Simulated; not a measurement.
Input and command of a calculation (plane waves; scalar-relativistic PAW potentials unless the input names others):

```yaml
crystal:
  lattice:
    - [1.7842317216, 1.0301266648, 5.9920856059]
    - [-1.7842317216, 1.0301266648, 5.9920856059]
    - [0.0, -2.0602533296, 5.9920856059]
  atoms:
    - { symbol: Zn, position: [0.0, 0.0, 0.0] }
    - { symbol: Cl, position: [0.257063792, 0.257063792, 0.257063792] }
    - { symbol: Cl, position: [0.742936208, 0.742936208, 0.742936208] }
basis:
  ecutwfc: 420
kpoints:
  mp_grid: { grid: [9, 9, 9] }
hamiltonian:
  xc: pbe
  dispersion: d3bj
scf:
  occupations: { method: gaussian, width: 0.02 }
  max_iter: [1, 2]
output:
  forces: true
  eigenvalues: true
  stress: true
```

```bash
dft run input.yaml --threads 1 --pin off --max-ram 2560MiB --backend cpu --events-out ev --progress --plain --runs-dir out
```

Question: Will this input run?

Answer: The program refuses it, because of a value of the wrong type (scf.max_iter: not typed → [1, 2]). Without that key it is accepted.

Abridged log:
```
Error: YAML parse error: error: line 19 column 13: expected string scalar
  --> <input>:19:13
   |
17 | scf:
18 |   occupations: { method: gaussian, width: 0.02 }
19 |   max_iter: [1, 2]
   |             ^ expected string scalar
20 | output:
21 |   forces: true
   |
```